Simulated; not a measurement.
The system is NbRh.

```xyz
4
Lattice="4.5100 0.0000 0.0000 0.0000 2.8130 0.0000 0.0000 0.0000 4.8080" Properties=species:S:1:pos:R:3 pbc="T T T"
Rh    3.3825    1.4065    1.5770
Rh    1.1275    1.4065    3.2310
Nb    3.3825    0.0000    3.9329
Nb    1.1275    0.0000    0.8751
```

Base run:

| Quantity | Value |
| --- | --- |
| Program | unnamed code |
| Functional | PBEsol |
| Potentials or basis | all-electron LAPW, scalar-relativistic |
| Cutoff | 236 eV |
| Density cutoff | 942 eV |
| Basis error allowed | 0.002 eV/atom |
| k mesh | 6 × 9 × 6 |
| Occupations | fermi-dirac, width 0.05 eV |
| Spin | no spin polarisation |

Its results: pressure 1.7 GPa; largest force 0.658 eV/Å.

The run is repeated on the same cell with these changes: functional from PBEsol to r2SCAN. What comes out?

Pressure 6.5 GPa; largest force 0.698 eV/Å.

Not every run made on this cell is shown here.

Wall time of the runs with 4 atoms in the input: PBEsol band structure, 61 s; r2SCAN band structure, 64 s. They ran on 2 threads of Arm Neoverse V2. The times give a sense of scale, and aren't a controlled comparison. The hosts were shared with other jobs. The program was a development build.
